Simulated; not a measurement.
## Lu4In3Ni16: frames of a relaxation, V_In, charge +0, atoms relaxed at the host's cell

All numbers are calculated (PBE, no spin polarisation, no spin-orbit coupling; PAW set soft_2, 420 eV, k-mesh 3×3×3), not measured.

Positions in Å and forces in eV/Å; free energies count from the last frame.

```
23
Lattice="7.004 0.000 0.000 0.000 -7.004 0.000 0.000 0.000 -7.004" Properties=species:S:1:pos:R:3:forces:R:3 pbc="T T T" step=1 dE=0.576eV
In    5.253   -5.253   -1.751    0.000    0.000    0.000
In    5.253   -1.751   -5.253    0.000    0.000    0.000
In    1.751   -5.253   -5.253    0.000    0.000    0.000
Lu    3.502    0.000    0.000   -0.563   -0.563   -0.563
Lu    0.000   -3.502    0.000    0.563    0.563   -0.563
Lu    0.000    0.000   -3.502    0.563   -0.563    0.563
Lu    3.502   -3.502   -3.502   -0.563    0.563    0.563
Ni    4.373   -6.134   -4.373   -0.089   -0.089    0.089
Ni    0.871   -2.631   -4.373   -0.047   -0.047   -0.190
Ni    0.871   -6.134   -0.871   -0.047    0.190    0.047
Ni    4.373   -2.631   -0.871    0.190   -0.047    0.047
Ni    4.373   -4.373   -6.134   -0.089    0.089   -0.089
Ni    0.871   -0.871   -6.134   -0.047    0.047    0.190
Ni    0.871   -4.373   -2.631   -0.047   -0.190   -0.047
Ni    4.373   -0.871   -2.631    0.190    0.047   -0.047
Ni    6.134   -4.373   -4.373    0.089    0.089    0.089
Ni    2.631   -0.871   -4.373    0.047    0.047   -0.190
Ni    2.631   -4.373   -0.871    0.047   -0.190    0.047
Ni    6.134   -0.871   -0.871   -0.190    0.047    0.047
Ni    6.134   -6.134   -6.134    0.089   -0.089   -0.089
Ni    2.631   -2.631   -6.134    0.047   -0.047    0.190
Ni    2.631   -6.134   -2.631    0.047    0.190   -0.047
Ni    6.134   -2.631   -2.631   -0.190   -0.047   -0.047
```

```
23
Lattice="7.004 0.000 0.000 0.000 -7.004 0.000 0.000 0.000 -7.004" Properties=species:S:1:pos:R:3:forces:R:3 pbc="T T T" step=2 dE=0.111eV
In    5.253   -5.253   -1.751    0.000    0.000    0.000
In    5.253   -1.751   -5.253    0.000    0.000    0.000
In    1.751   -5.253   -5.253    0.000    0.000    0.000
Lu    3.390   -0.113   -0.113   -0.092   -0.092   -0.092
Lu    0.113   -3.390   -0.113    0.092    0.092   -0.092
Lu    0.113   -0.113   -3.390    0.092   -0.092    0.092
Lu    3.390   -3.390   -3.390   -0.092    0.092    0.092
Ni    4.374   -6.133   -4.374    0.004    0.004   -0.004
Ni    0.864   -2.639   -4.386   -0.100   -0.100   -0.203
Ni    0.864   -6.120   -0.864   -0.100    0.203    0.100
Ni    4.386   -2.639   -0.864    0.203   -0.100    0.100
Ni    4.374   -4.374   -6.133    0.004   -0.004    0.004
Ni    0.864   -0.864   -6.120   -0.100    0.100    0.203
Ni    0.864   -4.386   -2.639   -0.100   -0.203   -0.100
Ni    4.386   -0.864   -2.639    0.203    0.100   -0.100
Ni    6.133   -4.374   -4.374   -0.004   -0.004   -0.004
Ni    2.639   -0.864   -4.386    0.100    0.100   -0.203
Ni    2.639   -4.386   -0.864    0.100   -0.203    0.100
Ni    6.120   -0.864   -0.864   -0.203    0.100    0.100
Ni    6.133   -6.133   -6.133   -0.004    0.004    0.004
Ni    2.639   -2.639   -6.120    0.100   -0.100    0.203
Ni    2.639   -6.120   -2.639    0.100    0.203   -0.100
Ni    6.120   -2.639   -2.639   -0.203   -0.100   -0.100
```

```
23
Lattice="7.004 0.000 0.000 0.000 -7.004 0.000 0.000 0.000 -7.004" Properties=species:S:1:pos:R:3:forces:R:3 pbc="T T T" step=5 dE=0.000eV
In    5.253   -5.253   -1.751    0.000    0.000    0.000
In    5.253   -1.751   -5.253    0.000    0.000    0.000
In    1.751   -5.253   -5.253    0.000    0.000    0.000
Lu    3.339   -0.164   -0.164   -0.005   -0.005   -0.005
Lu    0.164   -3.339   -0.164    0.005    0.005   -0.005
Lu    0.164   -0.164   -3.339    0.005   -0.005    0.005
Lu    3.339   -3.339   -3.339   -0.005    0.005    0.005
Ni    4.382   -6.124   -4.382    0.027    0.027   -0.027
Ni    0.838   -2.665   -4.430   -0.003   -0.003    0.017
Ni    0.838   -6.076   -0.838   -0.003   -0.017    0.003
Ni    4.430   -2.665   -0.838   -0.017   -0.003    0.003
Ni    4.382   -4.382   -6.124    0.027   -0.027    0.027
Ni    0.838   -0.838   -6.076   -0.003    0.003   -0.017
Ni    0.838   -4.430   -2.665   -0.003    0.017   -0.003
Ni    4.430   -0.838   -2.665   -0.017    0.003   -0.003
Ni    6.124   -4.382   -4.382   -0.027   -0.027   -0.027
Ni    2.665   -0.838   -4.430    0.003    0.003    0.017
Ni    2.665   -4.430   -0.838    0.003    0.017    0.003
Ni    6.076   -0.838   -0.838    0.017    0.003    0.003
Ni    6.124   -6.124   -6.124   -0.027    0.027    0.027
Ni    2.665   -2.665   -6.076    0.003   -0.003   -0.017
Ni    2.665   -6.076   -2.665    0.003   -0.017   -0.003
Ni    6.076   -2.665   -2.665    0.017   -0.003   -0.003
```

Caveats: a metal with Cr, Mn, Fe, Co or Ni was run without spin, and may be magnetic.

Wall times: PBE single point (24 atoms), 5.3 s; PBE cell relaxation (6 atoms), 18 s; PBE relaxation (23 atoms), 26 s. They ran on 8 threads of Intel Xeon 6975P-C (Granite Rapids). Launch command: `dft run input.yaml --threads 8 --pin off --max-ram 14336MiB --backend cpu --events-out ev --progress --plain --runs-dir out`. Each time covers all that its run computed. The machines were shared, so the times are rough. The program was a development build.
